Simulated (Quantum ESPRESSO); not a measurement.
Crystal: MnNi3.

```
Ni Mn
1.0
     3.59300    0.00000    0.00000
     0.00000    3.59300    0.00000
     0.00000    0.00000    3.59300
Ni Mn
3 1
Direct
  0.50000 0.50000 0.00000
  0.50000 0.00000 0.50000
  0.00000 0.50000 0.50000
  0.00000 0.00000 0.00000
```

```yaml
Program: Quantum ESPRESSO 7.5
Task: relaxation of cell and atoms
Functional: PBEsol
Dispersion: D3
Potentials_or_basis: GBRV 1.5 PBEsol
Cutoff: 612 eV
Density_cutoff: 4898 eV
k_mesh: 3 × 3 × 3
Occupations: fermi-dirac, width 0.05 eV
Spin: collinear spin, ferromagnetic start
Starting_moments: "[1.0, 1.0, 1.0, 4.0] μB"
```

At the start: pressure -18.2 GPa; volume 11.60 Å³/atom.

Question: How do energy, volume and symmetry change on relaxing?

Answer: Over 5 steps the energy falls by 69.5 meV/atom and the volume is 10.46 Å³/atom (-9.8 %); space group Pm-3m (No. 221, to 0.05 Å); moment 4.44 μB per cell.

Step by step:
```csv
step,energy change (eV),largest force (eV/Å),pressure (GPa),volume (Å³)
1,0.0000,0.0000,-18.22,46.38
2,-0.0689,0.0000,-16.30,45.73
3,-0.2674,0.0000,4.14,41.14
4,-0.2782,0.0000,-0.61,41.96
5,-0.2782,0.0000,0.00,41.85
```

Final structure:
```
Ni Mn
1.0
     3.47198    0.00000    0.00000
     0.00000    3.47198    0.00000
     0.00000    0.00000    3.47198
Ni Mn
3 1
Cartesian
  1.7360 1.7360 0.0000
  1.7360 0.0000 1.7360
  0.0000 1.7360 1.7360
  0.0000 0.0000 0.0000
```

Caveat: the k mesh is coarse (spacing up to 0.58 Å⁻¹), so the values aren't converged; pairwise dispersion overbinds metals, which lowers pressure and volume.

Run time: the PBEsol+D3 cell relaxation behind this (4 atoms in its input) took 1.7 min (wall time) on 2 MPI ranks of Arm Neoverse V1. The host was shared, so the time is rough.
